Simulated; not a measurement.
**CuO under changes of volume**

One of the cells (10.729 Å³/atom); the others are scaled copies at fixed shape and fractional positions:

```xyz
4
Lattice="2.8795 0.0000 0.0000 0.0391 2.8793 0.0000 0.0175 0.0172 5.1763" Properties=species:S:1:pos:R:3 pbc="T T T"
Cu    0.0195    1.4396    0.0000
Cu    1.4485    0.0086    2.5882
O     2.8881    0.0177    3.8817
O     0.0479    2.8788    1.2947
```

The cell comes from a database or a generator and needn't be the stable form of this composition.

- Program: an electronic-structure code
- Functional: PBEsol
- Potentials or basis: built-in PAW
- Cutoff: 420 eV (not typed: the program's choice for these potentials)
- k mesh: 9 × 9 × 5
- Occupations: fermi-dirac, width 0.05 eV
- Spin: no spin polarisation

```tsv
volume (Å³/atom)	energy over the lowest point (meV/atom)	pressure (GPa)	largest force (eV/Å)
10.085	14.63	9.8	0.012
10.300	4.51	5.4	0.012
10.515	0.00	1.5	0.012
10.729	?	?	?
10.944	5.28	-5.2	0.013
11.158	14.14	-7.9	0.014
11.373	26.49	-10.4	0.015
```

Q: What does the run at 10.729 Å³/atom give?

A: Energy over the lowest point 0.41 meV/atom; pressure -2.0 GPa; largest force 0.013 eV/Å.

Worked out: A Birch-Murnaghan fit of order 3 (a polynomial in V^(-2/3)) to the other rows has its minimum at 10.60 Å³/atom with B0 = V·E''(V) = 175 GPa and B' = 4.6 at fixed shape and positions, which overstates the stiffness. It gives 0.43 meV/atom at 10.729 Å³/atom, against the run's 0.41, and -dE/dV = -2.0 GPa, against -2.0.

Energies are extrapolated to zero smearing.

Caveats: the run has no spin polarisation; the PAW data sets come from PBE, with cores solved anew for the run's functional, which leaves a small shift of forces and pressure.

Run times: 7 timed runs behind this (PBEsol single point; inputs of 4 atoms) needed 7.1 to 12 s of wall time each (median 8.1 s), on one thread of Intel Xeon at 2.3 GHz. Launch command: `dft run input.yaml --threads 1 --pin off --max-ram 3584MiB --backend cpu --events-out ev --progress --plain --runs-dir out`. The hosts were shared, and the program was a development build.
